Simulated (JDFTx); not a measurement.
**Ti2O under changes of volume**

One of the cells (11.596 Å³/atom); the others are scaled copies at fixed shape and fractional positions:

```
CELL_PARAMETERS angstrom
2.91940 0.00000 0.00000
-1.45970 2.52827 0.00000
0.00000 0.00000 4.71300
ATOMIC_POSITIONS crystal
Ti 0.33333 0.66667 0.72126
Ti 0.66667 0.33333 0.27874
O 0.00000 0.00000 0.00000
```

| Item | Value |
| --- | --- |
| Program | JDFTx 1.7.0 (patched build) |
| Functional | PBE |
| Potentials or basis | PseudoDojo-SR-PBE-0.5-standard |
| Cutoff | 1143 eV |
| Density cutoff | 4572 eV |
| k mesh | 10 × 10 × 6 |
| Occupations | fermi-dirac, width 0.05 eV |
| Spin | no spin polarisation |

| volume (Å³/atom) | energy over the lowest point (meV/atom) | pressure (GPa) |
| --- | --- | --- |
| 10.900 | 107.92 | 27.8 |
| 11.132 | 71.98 | 21.9 |
| 11.364 | 44.17 | 16.6 |
| 11.596 | 23.76 | 11.7 |
| 11.828 | ? | ? |
| 12.059 | 2.27 | 3.4 |
| 12.291 | 0.00 | -0.2 |

Problem. What does the run at 11.828 Å³/atom give?

Solution. Energy over the lowest point 10.00 meV/atom; pressure 7.4 GPa.

Worked out: A Birch-Murnaghan fit of order 3 (a polynomial in V^(-2/3)) to the other rows has its minimum at 12.28 Å³/atom with B0 = V·E''(V) = 182 GPa and B' = 4.2 at fixed shape and positions, which overstates the stiffness. It gives 9.98 meV/atom at 11.828 Å³/atom, against the run's 10.00, and -dE/dV = 7.4 GPa, against 7.4.

Energies are extrapolated to zero smearing.

Timing: 7 timed runs behind this (PBE equation of state; inputs of 3 atoms) needed 3.6 to 7.5 min of wall time each (median 6.5 min), on one thread of Arm Neoverse V1. Launch command: `jdftx -c 1 -i Ti2O.in -o Ti2O.out`. The hosts were shared with other jobs.
